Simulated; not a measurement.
# TiO2: a single-point run

Wanted: field gradients for TiO2.

Method: DFT, PBE, plane-wave PAW, default files, scalar-relativistic.

**1. Starting point**

The structure is monoclinic, space group C2/m (No. 12). The conventional cell has a = 12.307 Å, b = 3.767 Å, c = 6.616 Å, α = 90.00°, β = 106.95°, γ = 90.00°. Ti (site symmetry m) is surrounded by 5 O at 1.78 to 2.03 Å. Ti (site symmetry m) is surrounded by 6 O at 1.86 to 2.16 Å. O (site symmetry m) has 3 Ti at 1.86 to 2.16 Å as nearest neighbours. Around O (site symmetry m) lie 3 Ti at 1.94 to 2.03 Å. O (site symmetry m) is surrounded by 2 Ti at 1.78 to 1.87 Å. O (site symmetry m) has 3 Ti at 1.96 to 2.16 Å as nearest neighbours.

Coordinates:

```
Ti O
1.0
     6.15358   -1.88347    0.00000
     6.15358    1.88347    0.00000
    -1.92833    0.00000    6.32897
Ti O
4 8
Direct
  0.80471 0.80471 0.71624
  0.09993 0.09993 0.71040
  0.19529 0.19529 0.28376
  0.90007 0.90007 0.28960
  0.05835 0.05835 0.36998
  0.63807 0.63807 0.70660
  0.13281 0.13281 0.00471
  0.94165 0.94165 0.63002
  0.73651 0.73651 0.34750
  0.86719 0.86719 0.99529
  0.26349 0.26349 0.65250
  0.36193 0.36193 0.29340
```

**2. The calculation**

input.yaml reads:

```yaml
crystal:
  lattice:
    - [6.1535771931, -1.8834685, 0.0]
    - [6.1535771931, 1.8834685, 0.0]
    - [-1.9283261078, 0.0, 6.3289668713]
  atoms:
    - { symbol: Ti, position: [0.804714, 0.804714, 0.716238] }
    - { symbol: Ti, position: [0.099929, 0.099929, 0.710398] }
    - { symbol: Ti, position: [0.195286, 0.195286, 0.283762] }
    - { symbol: Ti, position: [0.900071, 0.900071, 0.289602] }
    - { symbol: O, position: [0.0583525, 0.0583525, 0.369979] }
    - { symbol: O, position: [0.638069, 0.638069, 0.706603] }
    - { symbol: O, position: [0.1328115, 0.1328115, 0.004709] }
    - { symbol: O, position: [0.9416475, 0.9416475, 0.630021] }
    - { symbol: O, position: [0.7365115, 0.7365115, 0.3475] }
    - { symbol: O, position: [0.8671885, 0.8671885, 0.995291] }
    - { symbol: O, position: [0.2634885, 0.2634885, 0.6525] }
    - { symbol: O, position: [0.361931, 0.361931, 0.293397] }
kpoints:
  mp_grid: { grid: [7, 7, 4] }
scf:
  occupations: { method: fermi_dirac, width: 0.02 }
  max_iter: 1
hamiltonian:
  xc: pbe
  pseudopotentials: { kind: paw }
output:
  forces: true
  stress: true
  populations: true
  efg:
    quadrupole_moments_barn: { Ti: 0.247, O: -0.02558 }
    contact_densities: true
```

Run with:

```bash
$ dft run input.yaml --threads 1 --pin off --max-ram 2560MiB --backend cpu --events-out ev --progress --plain --runs-dir out
```

The program printed:

```text
Warning: RAYON_NUM_THREADS=1 ignored (pool sized by the plan → 1); use --threads N
Engine: dft, aarch64-unknown-linux-gnu
Pseudopotentials: kind: paw
Pseudopotential: Ti, paw, valence charge 12, recommended cutoff 420 eV (normal), Ti.paw
Pseudopotential: O, paw, valence charge 6, recommended cutoff 420 eV (normal), O.paw
Functional definition: PBE
  parameter kappa = 0.804
  parameter beta = 0.06672455060314922
  exchange = pbe_x(kappa = kappa, mu = beta*pi^2/3)
  correlation = pbe_c(beta = beta)
Crystal: 12 atoms, lattice volume = 146.706 Å³
Basis set: ecut = 420 eV, 2869 PW (Γ), exchange–correlation on 90×90×90 points (8 copies of the dense FFT grid, shifted against one another)
Bands: 60, of which v1, the nominal top of the filled ones, is band 48 counted from 1 (47 counted from 0)
Symmetry: 4 space group operations
Space group: C2/m (ITA 12), of the structure as read, at distance tolerance 5.3e-5 Å
k-points: 60 of 196
Non-local potential: Ti, projectors of the file, l = 0: 3, l = 1: 2, l = 2: 3, l = 3: 1
Non-local potential: O, projectors of the file, l = 0: 2, l = 1: 2, l = 2: 1
PAW form: soft (Blöchl's): semilocal exchange-correlation on the pseudo side does not see the compensation charge
PAW one-centre angular grid: Ti, 590 points (default); XC on 64 Gauss nodes
PAW one-centre angular grid: O, 110 points (default); XC on 64 Gauss nodes
Initial density: superposition of atomic densities (neutral atoms: chi_scale 0, normalization atom), corrected by the library's trained network
Initial wavefunctions: pseudopotential atomic-orbital guess
Functional: x = pbe(κ = 0.804, μ = 0.2195149727645171), c = pbe(β = 0.06672455060314922)
SCF iter   1: F=—  HF=-14555.070569 eV  |F-HF|=—  |Δ(HF+E_count)|=         —  Δρ=4.78e-3  dr2=2.93e-2  ethr=1.77e-3  ⟨swp⟩=6.1  Hψ=31825  notcnv=0
preconditioner: auto → Resta (q_TF=auto, 2.542 Å⁻¹)  ε∞=7.5  [insulator: Δε(μ)=2.681 eV  Ē_g=9.591 eV  σ=0.020 eV  W_gap=1.00  n_scr=44 (ndim 8)  ℏωp=24.5 eV  f_vac=0.131  D(μ)=0.00/eV (n_scr^D=0)  ε∞_Penn≈7.5]
Error: did not converge after 1 iterations: dr2 = 2.93e-2 (threshold 1.00e-7), under the density mixer `msr1`, which `scf.mixing.algorithm: auto` chose by the deck's other keys (type `scf.mixing.algorithm: msr1` to keep it); raise `scf.max_iter`, which need not help a stalled SCF, or adjust the mixing (`scf.mixing`) or, under a smearing, its width (`scf.occupations.width`, in either direction: another width is another result); this SCF holds its density and magnetisation to the symmetry operations that it keeps, and cannot end on a state that breaks one of them: if the state sought breaks one, re-run with `crystal.symmetry.detect: false`, without `crystal.symmetry.time_reversal: true`, on a non-collinear deck whose state breaks time reversal, with `crystal.symmetry.time_reversal: false` beside it (there exact exchange or a DFT+U term alone can polarise the run; a magnetic state wants starting moments), where the deck allows it (that run may end on another state, and need not converge either); this run sums exchange and correlation on more points than the dense box has (`basis.xc_grid`), where a deck that converges on the dense box may not converge: try another level (where the key is left out runs that use forces, runs that use the stress, dielectric runs by a finite field, finite-displacement phonons, runs of phonons.displacement_patterns under a GGA or a meta-GGA, phonons by method: dfpt, dielectric runs by the response, runs on support functions, runs on PAW files under a meta-GGA or a hybrid on one, runs at kind: all_electron or under a hybrid on a GGA, runs under a text's formulas of a gradient, and runs on PAW files that evaluate rPW86 or Becke's exchange or LYP's correlation can take a finer level, which can go by the root key accuracy; a number is taken as typed), or, where it is served, `1`, the dense box, on which forces and the stress change with where the atoms sit on the grid; a lower level also moves a field's Born charges, by the response (dielectric, § Limitations, in the input reference) or by a finite field; under a meta-GGA, try another mixer (`scf.mixing.algorithm: anderson` or `broyden`); mind that the stability of the state on which such a run converges can go unchecked at the default of `scf.lower_state_search`; see `basis.xc_grid`, Limitations — the other mixer that `auto` picks from is left to try (`scf.mixing.algorithm: broyden`); it can need more iterations, either can converge an SCF that the other leaves open, and the two can end on different states; the input reference at `scf.mixing.algorithm` says more, and from which start to try it
```

Run time: 14 s. Hardware: 1 thread of Arm Neoverse V1, shared host; peak memory 0.61 GiB.

**3. Reading the log**

After 1 cycle the loop was ended unconverged. The density residual dr2 stood at 0.0293 eV (threshold 1.0e-7). Its last energy is not a result.

The suspect setting: scf.max_iter is 1. The run was allowed too few self-consistency cycles to reach its threshold.

Fix: delete scf.max_iter (the default then holds).

**4. Again, with the input mended**

Other changes include output requests.

Edit input.yaml of step 2 so:

```diff
@@ -22,3 +22,2 @@
   occupations: { method: fermi_dirac, width: 0.02 }
-  max_iter: 1
 hamiltonian:
@@ -33 +32,5 @@
     contact_densities: true
+  write_density: true
+  write_potential: true
+  elf: true
+  volumetric_format: npy
```

Run with:

```bash
$ dft run input.yaml --threads 1 --pin off --max-ram 2560MiB --backend cpu --events-out ev --progress --plain --runs-dir out
```

The main lines of its log:

```text
[...]
Basis set: ecut = 420 eV, 2869 PW (Γ), exchange–correlation on 90×90×90 points (8 copies of the dense FFT grid, shifted against one another)
[...]
k-points: 60 of 196
[...]
SCF iter   1: F=—  HF=-14555.070190 eV  |F-HF|=—  |Δ(HF+E_count)|=         —  Δρ=4.77e-3  dr2=2.95e-2  ethr=1.77e-3  ⟨swp⟩=5.0  Hψ=13402  notcnv=0
preconditioner: auto → Resta (q_TF=auto, 2.542 Å⁻¹)  ε∞=7.5  [insulator: Δε(μ)=2.681 eV  Ē_g=9.591 eV  σ=0.020 eV  W_gap=1.00  n_scr=44 (ndim 8)  ℏωp=24.5 eV  f_vac=0.131  D(μ)=0.00/eV (n_scr^D=0)  ε∞_Penn≈7.5]
SCF iter   2: F=—  HF=-14555.068798 eV  |F-HF|=—  |Δ(HF+E_count)|=   1.39e-3  Δρ=2.82e-3  dr2=8.06e-3  ethr=3.07e-5  ⟨swp⟩=2.2  Hψ=5843  notcnv=0  defer=324
[...]
SCF iter   9: F=—  HF=-14555.068752 eV  |F-HF|=—  |Δ(HF+E_count)|=   3.62e-7  Δρ=7.40e-6  dr2=1.26e-7  ethr=1.10e-9  ⟨swp⟩=2.0  Hψ=4716  notcnv=0  defer=324
SCF iter  10: F=-14555.068753 eV  HF=-14555.068753 eV  |F-HF|=5.59e-9  |Δ(HF+E_count)|=   1.15e-7  Δρ=5.03e-6  dr2=4.16e-8  ethr=1.04e-10  ⟨swp⟩=14.1  Hψ=23477  notcnv=0
[...]
SCF converged after 10 iterations
Free energy (F): -14555.068753 eV
[...]
E sigma→0 (E₀):  -14555.068753 eV
Fermi energy:    7.544176 eV
[...]
  P = ⅓ Tr σ = -1.1585 GPa (-11.585 kbar)
[...]
```

Run time: 48 s. Hardware: 1 thread of Arm Neoverse V1, shared host; peak memory 0.67 GiB.

Residuals of both tries. The quantity is the density residual dr2, in eV.

```csv
cycle,first try,second try
1,0.0293,0.0295
2,-,0.00806
3,-,0.00217
4,-,4.8e-4
5,-,9.5e-5
6,-,1.4e-5
7,-,3.6e-6
8,-,1.0e-6
9,-,1.3e-7
10,-,4.2e-8
```

Site by site (atoms counted from 1):

| site | atoms | first shell | V_zz (10²¹ V/m²) | η | C_Q (MHz) |
| --- | --- | --- | --- | --- | --- |
| Ti1 | 1, 3 | 5 O at 1.78–2.03 Å; also 1 O at 2.34 Å | -0.46 | 0.68 | -2.75 (⁴⁹Ti) |
| Ti2 | 2, 4 | 6 O at 1.86–2.16 Å | -1.78 | 0.85 | -10.6 (⁴⁹Ti) |
| O5 | 5, 8 | 3 Ti at 1.86–2.16 Å | 1.69 | 0.06 | -1.04 (¹⁷O) |
| O6 | 6, 12 | 3 Ti at 1.94–2.03 Å | 2.77 | 0.86 | -1.72 (¹⁷O) |
| O7 | 7, 10 | 2 Ti at 1.78–1.87 Å, angle 168° | 1.14 | 0.72 | -0.706 (¹⁷O) |
| O9 | 9, 11 | 4 Ti at 1.96–2.34 Å | -1.88 | 0.99 | 1.16 (¹⁷O) |

V_zz is the principal component of the electric field gradient with the largest magnitude, η = (V_xx − V_yy)/V_zz and C_Q = eQV_zz/h. Q values from Pyykkö, Mol. Phys. 116, 1328 (2018).

**5. Outcome**

```
                           quantity                        value
                          first try   not converged, 1 SCF cycle
                              cause  too low a cap on iterations
                         second try     converged, 10 SCF cycles
energy (zero set by the potentials)               -14555.0688 eV
                           pressure                    -1.16 GPa
                    gap on the mesh                      2.74 eV
                      largest force                   0.186 eV/Å
               largest V_zz in size       2.77 × 10²¹ V/m² at O6
```

**Reading.** The second try converges in 10 SCF cycles. The largest force in the second run is 0.186 eV/Å, so the atoms are not at their relaxed places.

These are semilocal Kohn-Sham gaps, which aren't the measured quantity. Such gaps usually fall short of the measured ones.
